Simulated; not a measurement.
**Bands of LaI**

```yaml
crystal:
  lattice:
    - [3.92920, 0.00000, 0.00000]
    - [-1.96460, 3.40279, 0.00000]
    - [0.00000, 0.00000, 9.71200]
  atoms:
    - { symbol: La, position: [0.00000, 0.00000, 0.00000] }
    - { symbol: La, position: [0.00000, 0.00000, 0.50000] }
    - { symbol: I, position: [0.33333, 0.66667, 0.25000] }
    - { symbol: I, position: [0.66667, 0.33333, 0.75000] }
```

Atoms are numbered in the order listed.

Conventional cell: a = 3.929 Å, b = 3.929 Å, c = 9.712 Å, α = 90.00°, β = 90.00°, γ = 120.00°. La (atom 1) has 6 I at 3.32 Å as nearest neighbours. I (atom 3) has 6 La at 3.32 Å as nearest neighbours.

The cell is COD entry 4343902, as deposited and not checked against the literature; nothing was relaxed.

Spin–orbit coupling is left out, though it moves levels of the heavy atoms by tenths of an eV or more.

The calculation used DFT, PBEsol, all-electron LAPW, scalar-relativistic.

Sampling and basis: a Γ-centred 8×8×3 k mesh, Fermi–Dirac smearing of 0.02 eV, basis error target 1 meV/atom, no spin polarisation.

Points in fractions of the reciprocal vectors of this cell: Γ (0, 0, 0), M (0.5, 0, 0), K (0.333, 0.333, 0), A (0, 0, 0.5), L (0.5, 0, 0.5), H (0.333, 0.333, 0.5). The path runs Γ–M–K–Γ–A–L–H–A–L. Energies are in eV from the Fermi level; (×n) counts levels within 4 meV of each other, which need not be degenerate by symmetry.

Q: List the levels at H between -14 and 1 eV.

A: -5.90 (×2), -5.54 (×2), -4.97 (×2), 0.00 (×2), 0.76 (×4).

Q: List the levels at L between -14 and 1 eV.

A: -6.34 (×2), -5.23 (×2), -4.08 (×2), -1.24 (×2), 0.71 (×2).

Q: List the levels at M between -14 and 1 eV.

A: -6.77, -5.83, -5.83, -4.51, -4.34, -3.78, -1.52, -1.34, 0.79.

Q: What is the band gap?

A: None at this level of theory (metallic, semimetallic, or a small gap that the functional closes).

Time and hardware: the run behind this (4 atoms in its input) needed 31 s of wall time on one thread of Intel Xeon 6975P-C (Granite Rapids), with a peak memory of 0.45 GiB. Command: `dft run input.yaml --threads 1 --pin off --max-ram 4096MiB --backend cpu --events-out ev --progress --plain --runs-dir out`. The host was shared with other jobs. The program was a development build.
